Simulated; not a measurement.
Runs of the program on FeI2. It takes space group P-3m1 (No. 164, trigonal). The conventional cell has a = 4.040 Å, b = 4.040 Å, c = 6.750 Å, α = 90.00°, β = 90.00°, γ = 120.00°. Around I (site symmetry 3m) lie 3 Fe at 2.88 Å. Around Fe (site symmetry -3m) lie 6 I at 2.88 Å.

```csv
task,level,cell,smearing,points for each segment of the path,gap on the mesh (eV),pressure (GPa),moment (μB),largest force (eV/Å)
single point,PBE,as given,gaussian 0.011 eV,-,none,-1.2,4.00,0.59
band structure,PBE,as given,fermi-dirac 0.05 eV,14,none,-1.2,4.00,0.58
band structure,LDA,as given,fermi-dirac 0.05 eV,14,none,(b),4.00,0.88
relaxation of cell and atoms,LDA,relaxed,fermi-dirac 0.05 eV,-,none,0.0,(a),-
```

Alike in all rows: potentials or basis built-in PAW; spin collinear, ferromagnetic start; k mesh 8 × 8 × 4; cutoff (eV) 420.

Problem. Estimate the missing entries.

Solution. (a) 3.92; (b) -5.4.

Caveats: semilocal functionals often make such compounds metallic where correlation or magnetic order opens a gap, which also shifts bond lengths; the cell's inner coordinates are idealised or old, which leaves forces on the atoms (some runs); this functional lacks dispersion, which binds the layers, so the pressure and a relaxed spacing across them are unreliable (some runs); spin-orbit coupling is left out, which moves the levels of the heavy elements (some runs); the PAW data sets come from PBE, with cores solved anew for the run's functional, which leaves a small shift of forces and pressure (some runs); the plane-wave basis is chosen anew once the cell has moved, so the energies of steps on either side of that aren't comparable (some runs).

A k mesh can miss the band edges, and the runs leave out spin-orbit coupling on I.

A gap of «none» marks a metal or a gap under the smearing width.

Wall times with 3 atoms in the input: PBE single point, 17 s; PBE band structure, 33 s; LDA band structure, 47 s; LDA cell relaxation, 96 s. They ran on 2 threads of Intel Xeon at 2.5 GHz (Skylake/Cascade Lake). Launch command: `dft run input.yaml --threads 2 --pin off --max-ram 5632MiB --backend cpu --events-out ev --progress --plain --runs-dir out`. Each time covers all that its run computed. The hosts were shared with other jobs. The program was a development build.
